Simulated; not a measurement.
# InN: a relaxation

The task: find the equilibrium cell of InN, and whether it has a gap.

Computed with an electronic-structure code (DFT r2SCAN, scalar-relativistic, plane waves, PAW, unless a step's input says otherwise).

## Step 1: The structure to begin with

Symmetry: F-43m, No. 216, cubic system. The conventional cell has a = 5.005 Å, b = 5.005 Å, c = 5.005 Å, α = 90.00°, β = 90.00°, γ = 90.00°. In (site symmetry -43m) has 4 N at 2.17 Å as nearest neighbours. Around N (site symmetry -43m) lie 4 In at 2.17 Å.

Coordinates:

```
CELL_PARAMETERS angstrom
0.00000 2.50270 2.50270
2.50270 0.00000 2.50270
2.50270 2.50270 0.00000
ATOMIC_POSITIONS crystal
In 0.00000 0.00000 0.00000
N 0.25000 0.25000 0.25000
```

The structure comes from the Materials Project (structure only).

## Step 2: A first look at the start

input.yaml reads:

```yaml
crystal:
  lattice:
    - [0.0, 2.5026957437, 2.5026957437]
    - [2.5026957437, 0.0, 2.5026957437]
    - [2.5026957437, 2.5026957437, 0.0]
  atoms:
    - { symbol: In, position: [0.0, 0.0, 0.0] }
    - { symbol: "N", position: [0.25, 0.25, 0.25] }
basis:
  ecutwfc: 500
kpoints:
  mp_grid: { grid: [6, 6, 6] }
hamiltonian:
  xc: r2scan
scf:
  occupations: { method: gaussian, width: 0.1 }
output:
  forces: true
  stress: true
  eigenvalues: true
```

The run is started by

```bash
$ dft run input.yaml --threads 1 --pin off --max-ram 2560MiB --backend cpu --events-out ev --progress --plain --runs-dir out
```

Output, cut to the lines that bear on the results:

```text
[...]
SCF converged after 6 iterations
Free energy (F): -5996.797817 eV
[...]
E sigma→0 (E₀):  -5996.797455 eV
Entropy (-TS):   -0.000725 eV (-0.363 meV/atom)
Fermi energy:    9.156466 eV
[...]
--- Forces (eV/Å), atoms counted from 1 ---
  atom   1  In     0.00000000    -0.00000000     0.00000000
  atom   2  N     -0.00000000     0.00000000    -0.00000000
[...]
--- Stress (GPa, compression-positive) ---
       -0.462945       0.000000      -0.000000
       -0.000000      -0.462945       0.000000
        0.000000       0.000000      -0.462945
  P = ⅓ Tr σ = -0.4629 GPa (-4.629 kbar)
--- Band table (eV; the first three rows and the last of 16) ---
  k-point 0: bands = ["-6.1741", "-4.7473", "-4.7473", "-4.7473", "-4.3659", "-4.3659", "8.9696", "9.1256", "9.1256", "9.1256", "19.1834", "19.1834", "19.1834"]
[...]
```

Wall time 2.9 s (1 thread of Arm Neoverse V1, shared host); peak memory 0.34 GiB.

From the probe: pressure -0.5 GPa, largest force 0.00 eV/Å, gap on this mesh none (metal). The gap decides the next run's mesh: 14×14×14 points.

## Step 3: The relaxation

input.yaml: that of step 2 with these lines changed.

```diff
@@ -11,3 +11,3 @@
 kpoints:
-  mp_grid: { grid: [6, 6, 6] }
+  mp_grid: { grid: [14, 14, 14] }
 hamiltonian:
@@ -20 +20,10 @@
   eigenvalues: true
+  write_density: true
+  write_potential: true
+  elf: true
+  volumetric_format: npy
+relax:
+  adjacent_minimum: "off"
+  f_tol: 0.005
+  max_steps: 80
+  cell: { stress_tol: 0.05 }
```

The run is started by

```bash
$ dft run input.yaml --threads 1 --pin off --max-ram 2560MiB --backend cpu --events-out ev --progress --plain --runs-dir out
```

Output:

```text
Warning: RAYON_NUM_THREADS=1 ignored (pool sized by the plan → 1); use --threads N
Engine: dft, aarch64-unknown-linux-gnu
Pseudopotentials: kind: paw
Pseudopotential: In, paw, valence charge 13, recommended cutoff 500 eV (meta_gga), In.paw
Pseudopotential: N, paw, valence charge 5, recommended cutoff 500 eV (meta_gga), N.paw
Functional definition: r2SCAN
  parameter k0 = 0.174
  parameter k1 = 0.065
  parameter a1 = 4.9479
  exchange = r2scan_x(k0 = k0, k1 = k1, a1 = a1)
  correlation = r2scan_c
Crystal: 2 atoms, lattice volume = 31.351 Å³
Basis set: ecut = 500 eV, 821 PW (Γ), exchange–correlation on 108×108×108 points (64 copies of the dense FFT grid, shifted against one another)
Bands: 13, of which v1, the nominal top of the filled ones, is band 9 counted from 1 (8 counted from 0)
Symmetry: 24 space group operations
Space group: F-43m (ITA 216), of the structure as read, at distance tolerance 3.2e-5 Å
k-points: 104 of 2744 (time reversal used)
Non-local potential: In, projectors of the file, l = 0: 2, l = 1: 2, l = 2: 2, l = 3: 2
Non-local potential: N, projectors of the file, l = 0: 2, l = 1: 2, l = 2: 1
PAW form: soft (Blöchl's): semilocal exchange-correlation on the pseudo side does not see the compensation charge
PAW frozen core: In, regenerated for the run's functional (the file was generated under x = pbe(κ = 0.804, μ = 0.2195149727645171), c = pbe(β = 0.06672455060314922))
PAW frozen core: N, regenerated for the run's functional (the file was generated under x = pbe(κ = 0.804, μ = 0.2195149727645171), c = pbe(β = 0.06672455060314922))
PAW one-centre angular grid: In, 590 points (default); XC on 289 of its mesh's 2783 points in the sphere
PAW one-centre angular grid: N, 302 points (default); XC on 160 Gauss nodes
Initial density: superposition of atomic densities (neutral atoms: chi_scale 0, normalization atom), corrected by the library's trained network
Initial wavefunctions: pseudopotential atomic-orbital guess
Functional: x = r2scan, c = r2scan; τ floored in thin density (d = 2e-4 eV/Å³)
SCF iter   1: F=—  HF=-5996.781307 eV  |F-HF|=—  |Δ(HF+E_count)|=         —  Δρ=8.68e-3  dr2=1.24e-2  dr2_τ=6.71e-2  ethr=1.77e-3  ⟨swp⟩=5.1  Hψ=7021  notcnv=0
preconditioner: auto → none  [insulator: Δε(μ)=0.741 eV  Ē_g=17.825 eV  σ=0.100 eV  W_gap=0.89  n_scr=8 (ndim 8)  ℏωp=28.1 eV  f_vac=0.004  D(μ)=0.02/eV (n_scr^D=0)  ε∞_Penn≈3.5]
SCF iter   2: F=—  HF=-5996.803587 eV  |F-HF|=—  |Δ(HF+E_count)|=   2.23e-2  Δρ=3.53e-3  dr2=2.32e-3  dr2_τ=1.13e-4  ethr=6.86e-5  ⟨swp⟩=2.0  Hψ=3536  notcnv=0
SCF iter   3: F=—  HF=-5996.804039 eV  |F-HF|=—  |Δ(HF+E_count)|=   4.52e-4  Δρ=2.09e-3  dr2=1.08e-3  dr2_τ=1.26e-4  ethr=1.29e-5  ⟨swp⟩=2.1  Hψ=1756  notcnv=0
SCF iter   4: F=—  HF=-5996.803787 eV  |F-HF|=—  |Δ(HF+E_count)|=   2.51e-4  Δρ=4.50e-4  dr2=4.83e-5  dr2_τ=1.22e-5  ethr=5.97e-6  ⟨swp⟩=2.2  Hψ=1817  notcnv=0
SCF iter   5: F=—  HF=-5996.803795 eV  |F-HF|=—  |Δ(HF+E_count)|=   7.71e-6  Δρ=6.57e-5  dr2=7.07e-7  dr2_τ=4.98e-8  ethr=2.68e-7  ⟨swp⟩=2.4  Hψ=1930  notcnv=0
SCF iter   6: F=-5996.803796 eV  HF=-5996.803796 eV  |F-HF|=5.74e-8  |Δ(HF+E_count)|=   1.05e-6  Δρ=1.94e-5  dr2=9.02e-8  dr2_τ=6.48e-9  ethr=5.56e-10  ⟨swp⟩=10.7  Hψ=10126  notcnv=0
SCF 1 converged in 6 iterations: F = -5996.803796 eV  dr2 = 9.02e-8
  Residual-converged pass: ⟨swp⟩=1.0  Hψ=1771  notcnv=0  max |occ|·‖R‖ = 7.0e-9 eV (tolerance 1.0e-8 eV)  dr2=9.02e-8  dr2_τ=6.48e-9  dr2_onsite=6.56e-9  max |Δocc| = 5.3e-11
relax step   1: F+E_penalty+E_count = -5996.80379605 eV  Δ(F+E_penalty+E_count) = +0.000e0 eV  max|allowed force component| = 1.850e-16 eV/Å  Δτ_max = 0.0000 Å  P = -0.527 GPa  Ω = 31.351 Å³  (6 SCF iters, dr2 threshold 1.00e-7 eV, accepted)
Crystal: 2 atoms, lattice volume = 31.219 Å³
Initial density: handed on by an earlier stage of this run
Initial wavefunctions: those handed on with the density
iter 1 solved again at ethr=5.63e-7 eV; its pass at ethr=3.10e-3 eV (dr2=1.01e-4 eV) is discarded
SCF iter   1: F=—  HF=-5996.803767 eV  |F-HF|=—  |Δ(HF+E_count)|=         —  Δρ=4.92e-4  dr2=9.69e-5  dr2_τ=1.66e-4  ethr=5.63e-7  ⟨swp⟩=2.2  Hψ=8180  notcnv=0
preconditioner: auto → none  [insulator: Δε(μ)=0.745 eV  Ē_g=17.762 eV  σ=0.100 eV  W_gap=0.89  n_scr=8 (ndim 8)  ℏωp=28.2 eV  f_vac=0.003  D(μ)=0.02/eV (n_scr^D=0)  ε∞_Penn≈3.5]
SCF iter   2: F=—  HF=-5996.804024 eV  |F-HF|=—  |Δ(HF+E_count)|=   2.57e-4  Δρ=1.62e-4  dr2=4.55e-6  dr2_τ=3.12e-6  ethr=5.38e-7  ⟨swp⟩=2.0  Hψ=2289  notcnv=0
SCF iter   3: F=—  HF=-5996.804025 eV  |F-HF|=—  |Δ(HF+E_count)|=   7.87e-7  Δρ=6.20e-5  dr2=1.28e-6  dr2_τ=8.89e-8  ethr=2.53e-8  ⟨swp⟩=3.0  Hψ=2274  notcnv=0
SCF iter   4: F=-5996.804025 eV  HF=-5996.804025 eV  |F-HF|=1.60e-8  |Δ(HF+E_count)|=   1.84e-7  Δρ=2.87e-5  dr2=1.66e-7  dr2_τ=1.83e-8  ethr=1.11e-9  ⟨swp⟩=7.6  Hψ=9701  notcnv=0
SCF 2 converged in 4 iterations: F = -5996.804025 eV  dr2 = 1.66e-7
relax step   2: F+E_penalty+E_count = -5996.80402519 eV  Δ(F+E_penalty+E_count) = -2.291e-4 eV  max|allowed force component| = 3.932e-17 eV/Å  Δτ_max = 0.0000 Å  P = +0.061 GPa  Ω = 31.219 Å³  energy of the carried Pulay correction = +3.598e-5 eV  (4 SCF iters, dr2 threshold 2.00e-7 eV, accepted)
Crystal: 2 atoms, lattice volume = 31.233 Å³
iter 1 solved again at ethr=6.04e-9 eV; its pass at ethr=3.10e-3 eV (dr2=1.09e-6 eV) is discarded
SCF iter   1: F=—  HF=-5996.804022 eV  |F-HF|=—  |Δ(HF+E_count)|=         —  Δρ=6.12e-5  dr2=1.13e-6  dr2_τ=1.93e-6  ethr=6.04e-9  ⟨swp⟩=2.2  Hψ=8193  notcnv=0
preconditioner: auto → none  [insulator: Δε(μ)=0.743 eV  Ē_g=17.756 eV  σ=0.100 eV  W_gap=0.89  n_scr=8 (ndim 8)  ℏωp=28.2 eV  f_vac=0.004  D(μ)=0.02/eV (n_scr^D=0)  ε∞_Penn≈3.5]
SCF iter   2: F=—  HF=-5996.804024 eV  |F-HF|=—  |Δ(HF+E_count)|=   2.45e-6  Δρ=1.39e-5  dr2=5.35e-8  dr2_τ=4.44e-8  ethr=6.04e-9  ⟨swp⟩=2.0  Hψ=2289  notcnv=0
SCF iter   3: F=-5996.804024 eV  HF=-5996.804024 eV  |F-HF|=5.47e-9  |Δ(HF+E_count)|=   8.94e-9  Δρ=5.26e-6  dr2=8.77e-9  dr2_τ=5.40e-10  ethr=5.16e-11  ⟨swp⟩=8.8  Hψ=8427  notcnv=0
SCF 3 converged in 3 iterations: F = -5996.804024 eV  dr2 = 8.77e-9
relax step   3: F+E_penalty+E_count = -5996.80402395 eV  Δ(F+E_penalty+E_count) = +1.238e-6 eV  max|allowed force component| = 4.163e-17 eV/Å  Δτ_max = 0.0000 Å  P = -0.001 GPa  Ω = 31.233 Å³  energy of the carried Pulay correction = +3.226e-5 eV  (3 SCF iters, dr2 threshold 9.28e-9 eV, accepted)
Initial wavefunctions: pseudopotential atomic-orbital guess (no wavefunctions were taken with the density)
iter 1 solved again at ethr=2.45e-8 eV; its pass at ethr=3.10e-3 eV (dr2=4.41e-6 eV) is discarded
SCF iter   1: F=—  HF=-5996.803995 eV  |F-HF|=—  |Δ(HF+E_count)|=         —  Δρ=7.52e-6  dr2=9.27e-9  dr2_τ=3.85e-9  ethr=2.45e-8  ⟨swp⟩=3.1  Hψ=11142  notcnv=0
SCF iter   2: F=—  HF=-5996.803995 eV  |F-HF|=—  |Δ(HF+E_count)|=   3.81e-7  Δρ=3.83e-6  dr2=2.24e-9  dr2_τ=4.40e-10  ethr=5.15e-11  ⟨swp⟩=2.4  Hψ=2199  notcnv=0
SCF iter   3: F=—  HF=-5996.803995 eV  |F-HF|=—  |Δ(HF+E_count)|=  1.05e-10  Δρ=2.11e-6  dr2=2.59e-10  dr2_τ=1.51e-10  ethr=1.25e-11  ⟨swp⟩=2.1  Hψ=1816  notcnv=0
SCF iter   4: F=-5996.803995 eV  HF=-5996.803995 eV  |F-HF|=1.55e-11  |Δ(HF+E_count)|=  3.84e-10  Δρ=3.59e-7  dr2=8.07e-12  dr2_τ=3.18e-12  ethr=1.00e-12  ⟨swp⟩=5.0  Hψ=7567  notcnv=0
SCF 4 converged in 4 iterations: F = -5996.803995 eV  dr2 = 8.07e-12
relax step   4: F+E_penalty+E_count = -5996.80399520 eV  Δ(F+E_penalty+E_count) = +2.875e-5 eV  max|allowed force component| = 4.163e-17 eV/Å  Δτ_max = 0.0000 Å  P = -0.003 GPa  Ω = 31.233 Å³  stress off target by 2.56e-3 GPa  SCF on the basis re-selected at this cell (its energy is not comparable with the rows above)  (4 SCF iters)
basis re-selected at this cell: Δ(F+E_penalty+E_count) = +2.875e-5 eV, ΔP = -0.001 GPa vs the last step (what re-selecting the basis moved, of the pressure what is left beyond the Pulay correction that the steps carried, after the strain that the cell walked since its last selection, with what the two solves' SCF thresholds leave and, on support functions, any second-order correction that the steps lacked; it is no measure of the basis error at this ecutwfc). This SCF's stress stands 2.56e-3 GPa from its target on what of the cell is left free (relax.cell.stress_tol is 5.00e-2 GPa) and its largest allowed force component is 4.16e-17 eV/Å (relax.f_tol is 5.00e-3 eV/Å): within both
SCF converged after 4 iterations
Free energy (F): -5996.803995 eV
Harris-Foulkes:  -5996.803995 eV  (|F-HF|=1.55e-11)
Internal energy: -5996.803883 eV  (E = F + TS)
E sigma→0 (E₀):  -5996.803939 eV
Entropy (-TS):   -0.000112 eV (-0.056 meV/atom)
Fermi energy:    9.271804 eV
--- Per-component energies (eV) ---
  E_band       = -14.538992
  E_kinetic    = 373.557733
  E_local      = -1270.398439  (includes V_loc(G=0)·N_el)
  E_nonlocal   = 415.258933
  E_hartree    = 490.784942
  E_xc         = -259.278553
  E_vxc        = -189.341508  (∫ρ·V_xc dr)
  E_paw        = -4316.489645  (= ΣΔE_a)
  E_vpaw       = -337.220306  (= ΣTr[D̂ρ^β])
  E_aug_tail   = 0.000024  (compensation charges beyond the density's cutoff)
  E_vtau       = 12.034637  (kinetic-family band-sum trace: ∫τ·v_τ [+ j·A + Jᵃ·Aᵃ] dr)
  E_ewald      = -1431.174860
  E_core_change = 0.935981  (= ΣΔE_core)
  E_smearing   = -0.000112  (= −TS)
  E_closure    = 0.000000  (closes the sum)
  Σ components = -5996.803995   (vs F -5996.803995, Δ=0.00e0)
--- Forces (eV/Å), atoms counted from 1 ---
  atom   1  In     0.00000000     0.00000000     0.00000000
  atom   2  N     -0.00000000    -0.00000000    -0.00000000
  max |Σ_I F_I| component: 9.25e-18 eV/Å
--- Stress (GPa, compression-positive) ---
       -0.002561      -0.000000      -0.000000
       -0.000000      -0.002561       0.000000
       -0.000000       0.000000      -0.002561
  P = ⅓ Tr σ = -0.0026 GPa (-0.026 kbar)
--- Band table (eV; the first three rows and the last of 104) ---
  k-point 0: bands = ["-6.1441", "-4.6941", "-4.6941", "-4.6941", "-4.3078", "-4.3078", "9.0391", "9.1836", "9.1836", "9.1836", "19.2633", "19.2633", "19.2633"]
  k-point 1: bands = ["-6.1458", "-4.6849", "-4.6849", "-4.6328", "-4.3085", "-4.3085", "8.2251", "9.1367", "9.1367", "9.9266", "18.8873", "19.3267", "19.3267"]
  k-point 2: bands = ["-6.1566", "-4.6605", "-4.6605", "-4.4449", "-4.3087", "-4.3087", "7.2628", "9.0081", "9.0081", "10.6787", "18.0974", "19.4666", "19.4666"]
  k-point 103: bands = ["-6.3133", "-4.4907", "-4.4733", "-4.2866", "-4.2648", "-2.1246", "4.3552", "6.1807", "6.3173", "14.6445", "16.2521", "18.1943", "18.7734"]
--- Relaxed structure (3 steps of the walk, 3 accepted, 1 SCFs on fresh bases) ---
  F+E_penalty+E_count = -5996.80399520 eV   max|allowed force component| = 4.163e-17 eV/Å   (the final SCF, on the basis selected at the relaxed cell)
  cell:  # Å, volume = 31.2329 Å³
    - [-7.674904124548982e-34, 2.4995447679513667, 2.4995447679513667]
    - [2.4995447679513667, 3.490329842533479e-33, 2.4995447679513667]
    - [2.4995447679513667, 2.4995447679513667, 3.792867556986655e-33]
  atoms:
    - { symbol: In, position: [-7.75554230658582e-34, 7.54712463219695e-34, 8.100233075767411e-34] }
    - { symbol: N, position: [0.25, 0.25, 0.25] }
```

Wall time 43 s (1 thread of Arm Neoverse V1, shared host); peak memory 0.45 GiB.

Relaxation path:

```
step  E - E(step 1) (eV/cell)  largest force component (eV/Å)  pressure (GPa)  volume (Å³)
   1                   0.0000                          0.0000           -0.53        31.35
   2                  -0.0002                          0.0000            0.06        31.22
   3                  -0.0002                          0.0000            0.00        31.23
   4                  -0.0002                          0.0000            0.00        31.23
```

Step 1 is the start. Step 4 repeats the geometry before it on a plane-wave basis chosen anew for that cell, so its energy need not be comparable with the rows above.

Lengths and angles in the start's conventional setting:

|  | before | after | change |
| --- | --- | --- | --- |
| a (Å) | 5.005 | 4.999 | -0.1 % |
| b (Å) | 5.005 | 4.999 | -0.1 % |
| c (Å) | 5.005 | 4.999 | -0.1 % |
| volume (Å³/atom) | 15.68 | 15.62 | -0.4 % |
| shortest distance (Å) | 2.167 | 2.165 | -0.1 % |
| space group (0.01 Å) | F-43m | F-43m | same |

Forces and stress were held to the start's 24 operations: a distortion of lower symmetry was not tested.

Axes a, b and c in the maps are those of this run's conventional cell (a, b, c = 4.999, 4.999, 4.999 Å).

Density in the ac plane at y = 0.000 (fractional), which holds In.

Ten even steps from '0' (0.02 e/Å³) to '9' (13.23 e/Å³):
```
763100000000000000000136
332000000000000000000023
110000000000000000000001
000000000000000000000000
000000000000000000000000
000000000000000000000000
000000000001110000000000
000000000023332000000000
000000000136763100000000
000000000258985200000000
000000000136763100000000
000000000023332000000000
000000000001110000000000
000000000000000000000000
000000000000000000000000
000000000000000000000000
110000000000000000000001
332000000000000000000023
763100000000000000000136
985200000000000000000258
```
Columns run along a and rows up along c, over one cell in 24 and 20 even steps from the bottom left corner. Atoms in the plane (fractional): In at (0.00, 0.00), In at (0.50, 0.50).

ELF in the same plane.

Ten even steps from '0' (0.00) to '9' (0.40):
```
001454322100000122345410
123554443210001234445532
555444665321112356644455
544457887532223578875444
333479997433333479997433
223578875444544457887532
112356644455555444665321
001234445532123554443210
000122345410001454322100
000012345300000354321000
000122345410001454322100
001234445532123554443210
112356644455555444665321
223578875444544457887532
333479997433333479997433
544457887532223578875444
555444665321112356644455
123554443210001234445532
001454322100000122345410
000354321000000012345300
```
Columns run along a and rows up along c, over one cell in 24 and 20 even steps from the bottom left corner. Atoms in the plane (fractional): In at (0.00, 0.00), In at (0.50, 0.50).

Both are smooth fields of the valence electrons: close to the nuclei they are not physical.

The highest ELF values outside the cores: 0.84 in the shell around N, 0.6 Å from N.

## Step 4: Variant: mp_grid.grid [11, 11, 11], eigensolver.kind davidson

input.yaml reads:

```yaml
crystal:
  lattice:
    - [0.0, 2.499544768, 2.499544768]
    - [2.499544768, 0.0, 2.499544768]
    - [2.499544768, 2.499544768, 0.0]
  atoms:
    - { symbol: In, position: [0.0, 0.0, 0.0] }
    - { symbol: "N", position: [0.25, 0.25, 0.25] }
basis:
  ecutwfc: 500
kpoints:
  mp_grid: { grid: [11, 11, 11] }
hamiltonian:
  xc: r2scan
scf:
  occupations: { method: gaussian, width: 0.1 }
  eigensolver: { kind: davidson }
output:
  forces: true
  eigenvalues: true
  stress: true
```

The run is started by

```bash
$ dft run input.yaml --threads 1 --pin off --max-ram 2560MiB --backend cpu --events-out ev --progress --plain --runs-dir out
```

Output, cut to the lines that bear on the results:

```text
Warning: RAYON_NUM_THREADS=1 ignored (pool sized by the plan → 1); use --threads N
[...]
Pseudopotentials: kind: paw
Pseudopotential: In, paw, valence charge 13, recommended cutoff 500 eV (meta_gga), In.paw
Pseudopotential: N, paw, valence charge 5, recommended cutoff 500 eV (meta_gga), N.paw
Functional definition: r2SCAN
[...]
Crystal: 2 atoms, lattice volume = 31.233 Å³
Basis set: ecut = 500 eV, 821 PW (Γ), exchange–correlation on 108×108×108 points (64 copies of the dense FFT grid, shifted against one another)
Bands: 13, of which v1, the nominal top of the filled ones, is band 9 counted from 1 (8 counted from 0)
Symmetry: 24 space group operations
Space group: F-43m (ITA 216), of the structure as read, at distance tolerance 3.1e-5 Å
k-points: 56 of 1331 (time reversal used)
[...]
SCF iter   1: F=—  HF=-5996.780663 eV  |F-HF|=—  |Δ(HF+E_count)|=         —  Δρ=8.78e-3  dr2=1.26e-2  dr2_τ=6.77e-2  ethr=1.77e-3  ⟨swp⟩=7.2  Hψ=3435  notcnv=0
[...]
SCF iter   7: F=-5996.803836 eV  HF=-5996.803836 eV  |F-HF|=1.99e-8  |Δ(HF+E_count)|=   7.03e-8  Δρ=1.01e-5  dr2=2.07e-8  dr2_τ=3.97e-10  ethr=9.98e-10  ⟨swp⟩=3.0  Hψ=1476  notcnv=0
[...]
SCF converged after 7 iterations
Free energy (F): -5996.803836 eV
[...]
E sigma→0 (E₀):  -5996.803732 eV
Entropy (-TS):   -0.000207 eV (-0.103 meV/atom)
Fermi energy:    9.249763 eV
[...]
--- Forces (eV/Å), atoms counted from 1 ---
  atom   1  In     0.00000000    -0.00000000    -0.00000000
  atom   2  N     -0.00000000     0.00000000    -0.00000000
[...]
--- Stress (GPa, compression-positive) ---
        0.003304      -0.000000      -0.000000
        0.000000       0.003304       0.000000
       -0.000000       0.000000       0.003304
  P = ⅓ Tr σ = 0.0033 GPa (0.033 kbar)
--- Band table (eV; the first three rows and the last of 56) ---
  k-point 0: bands = ["-6.1443", "-4.6945", "-4.6945", "-4.6945", "-4.3081", "-4.3081", "9.0389", "9.1833", "9.1833", "9.1833", "19.2632", "19.2632"]
[...]
```

Wall time 8.4 s (1 thread of Arm Neoverse V1, shared host); peak memory 0.38 GiB.

```tsv
run	ending	energy change	pressure (GPa)	gap (eV)	force (eV/Å)	cycles	time
step 3	converged	0	0.0	0.00	0.00	-	43 s
variant	converged	+0.1 meV/atom	0.0	0.00	0.00	7	8.4 s
```

Changing the k-point mesh and solver hardly moves the energy: +0.1 meV/atom.

## Step 5: Outcome

```
                                                                              quantity                                                                      value
                                                           relaxed cell (conventional)  a = 4.999 Å, b = 4.999 Å, c = 4.999 Å, α = 90.00°, β = 90.00°, γ = 90.00°
                                                                  space group (0.01 Å)                                                            F-43m (No. 216)
                                                                                volume                                                              15.62 Å³/atom
               formation energy (elements from runs with the same settings, not shown)                                                              -0.09 eV/atom
                                                        energy, smearing taken to zero                                                         -2998.4020 eV/atom
                                                                       gap on the mesh                                                               none (metal)
                                                                    remaining pressure                                                                   0.00 GPa
step 4, run with mp_grid.grid [11, 11, 11], eigensolver.kind davidson (against step 3)                                                              +0.1 meV/atom
```

What this shows: The volume hardly moved (-0.4 %). It is a metal on this mesh. The runs have no spin, so no magnetic state was tried.

Real InN has a narrow gap, which semilocal functionals close or nearly close; a metallic reading here is the functional's, not the solid's.
